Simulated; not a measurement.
ThTeO:

```
Th Te O
1.0
     4.12800    0.00000    0.00000
     0.00000    4.12800    0.00000
     0.00000    0.00000    7.55800
Th Te O
2 2 2
Cartesian
  0.0000 2.0640 6.2670
  2.0640 0.0000 1.2910
  0.0000 2.0640 2.7602
  2.0640 0.0000 4.7978
  2.0640 2.0640 0.0000
  0.0000 0.0000 0.0000
```

| Quantity | Value |
| --- | --- |
| Program | unnamed code |
| Task | single point |
| Functional | PBE |
| Potentials or basis | built-in PAW |
| Cutoff | 420 eV (not typed: the program's choice for these potentials) |
| k mesh | 7 × 7 × 4 |
| Occupations | fermi-dirac, width 0.05 eV |
| Spin | no spin polarisation |

On this cell: pressure 1.8 GPa; largest force 0.223 eV/Å; band gap on the k mesh 0.15 eV, direct.

The same run follows on a disturbed copy (atoms moved at random, drawn with an rms of 0.05 Å):

```
Th Te O
1.0
     4.12800    0.00000    0.00000
     0.00000    4.12800    0.00000
     0.00000    0.00000    7.55800
Th Te O
2 2 2
Cartesian
  -0.0372 2.0396 6.2886
  2.0659 0.0251 1.2574
  -0.0127 2.0580 2.8064
  2.0114 -0.0080 4.8595
  2.0493 2.0040 0.0340
  -0.0200 0.0015 0.0249
```

Q: What does the disturbed cell give?

A: The energy moves by +6.5 meV/atom; pressure 2.7 GPa; largest force 0.683 eV/Å; band gap on the k mesh 0.21 eV, direct.

Forces in eV/Å, atoms in the order of the input:
```
Th   0.056  0.082  0.023
Th  -0.155 -0.327  0.579
Te  -0.024  0.043 -0.095
Te   0.136 -0.061 -0.279
O   -0.020  0.401 -0.160
O    0.007 -0.138 -0.067
```

Stress tensor (GPa, compression positive):
```
 2.55  0.00 -0.24
 0.00  2.64 -0.17
-0.24 -0.17  2.97
```

Caveats: odd divisions of the mesh miss points on the zone boundary, where band edges often lie, so the gap on the mesh can be too wide; spin-orbit coupling is left out, which moves the levels of the heavy elements.

A k mesh can miss the band edges.

Cost: of two timed runs behind this (PBE single point; inputs of 6 atoms), the shorter needed 5.7 s of wall time and the longer 41 s, on 2 threads of Arm Neoverse V1. Launch command: `dft run input.yaml --threads 2 --pin off --max-ram 5120MiB --backend cpu --events-out ev --progress --plain --runs-dir out`. The hosts were shared, and the program was a development build.
